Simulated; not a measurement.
# GeMo₃: rattling a relaxed structure

It was relaxed at this level from a Materials Project cell.

Computed with DFT PBE, scalar-relativistic, plane waves, PAW. Settings: cutoff 420 eV, Γ-centred mesh 8×8×8 on the computed 8-atom cell, Gaussian smearing of 0.10 eV; no spin polarisation.

The cell below (8 atoms, space group Pm-3n (No. 223)) is relaxed within its symmetry.

```cif
data_structure
_symmetry_space_group_name_H-M 'P 1'
_symmetry_Int_Tables_number 1
_cell_length_a 4.9590
_cell_length_b 4.9590
_cell_length_c 4.9590
_cell_angle_alpha 90.000
_cell_angle_beta 90.000
_cell_angle_gamma 90.000
_cell_volume 121.95
loop_
_atom_site_label
_atom_site_type_symbol
_atom_site_fract_x
_atom_site_fract_y
_atom_site_fract_z
_atom_site_occupancy
Ge1 Ge 0.00000 0.00000 0.00000 1
Ge2 Ge 0.50000 0.50000 0.50000 1
Mo1 Mo 0.25000 0.00000 0.50000 1
Mo2 Mo 0.75000 0.00000 0.50000 1
Mo3 Mo 0.00000 0.50000 0.25000 1
Mo4 Mo 0.00000 0.50000 0.75000 1
Mo5 Mo 0.50000 0.75000 0.00000 1
Mo6 Mo 0.50000 0.25000 0.00000 1
```

For the test it was strained at random (σ = 1.5 % a component), the atoms were moved at random (σ = 0.15 Å), and all was relaxed again on a coarse 4×4×4 mesh (in the run’s order of axes) with 0.20 eV smearing, with no symmetry imposed.

Q: Is the structure stable against such a distortion?

A: It returns, within 1 meV/atom of the unmoved cell on that mesh and with the same symmetry when read at 0.1 Å. So it is stable against the distortions that fit this cell and that this random move excites. Modes that don't fit the cell aren't tested.

Wall times with 8 atoms in the input, where recorded: PBE single point, 5.9 s; PBE cell relaxation (2 runs), 1.9 to 3.1 min each. They ran on one thread of Intel Xeon Platinum 8259CL (Skylake/Cascade Lake). Launch command: `dft run input.yaml --threads 1 --pin off --max-ram 2560MiB --backend cpu --events-out ev --progress --plain --runs-dir out`. This isn't a like-for-like benchmark. The hosts were shared, and the program was a development build.
